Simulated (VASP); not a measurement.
**Si2Ru: single point with PBE**

The system is Si2Ru.

```
Ru Si
1.0
     0.00000    2.84129    2.84129
     2.84129    0.00000    2.84129
     2.84129    2.84129    0.00000
Ru Si
1 2
Direct
  0.00000 0.00000 0.00000
  0.75000 0.75000 0.75000
  0.25000 0.25000 0.25000
```

The cell comes from a database or a generator and needn't be the stable form of this composition.

- Program: VASP 6.6.1
- Task: single point
- Functional: PBE
- Potentials or basis: VASP PAW PBE potentials, release 64 (Ru_pv, Si)
- Cutoff: 520 eV
- k mesh: 8 × 8 × 8
- Occupations: fermi-dirac, width 0.05 eV
- Spin: no spin polarisation

The pressure is -0.6 GPa and the band gap on the k mesh is none (metal or under the smearing width).

Levels at points of the mesh, in eV from the Fermi level:
| k point | band 9 | band 10 | band 11 | band 12 | band 13 | band 14 |
| --- | --- | --- | --- | --- | --- | --- |
| (0.00, 0.00, 0.00) | -2.18 | -1.44 | 4.36 | 4.36 | 4.36 | 4.44 |
| (0.50, 0.00, 0.00) | -1.74 | -1.74 | -0.20 | -0.20 | 1.50 | 4.90 |
| (0.50, 0.50, 0.00) | -2.34 | -2.34 | -1.60 | -1.26 | 3.08 | 4.69 |

Run time: 21 s on 1 thread of Intel(R) Xeon(R) Platinum 8488C (Sapphire Rapids), with other jobs on the host, peak memory 0.17 GiB.
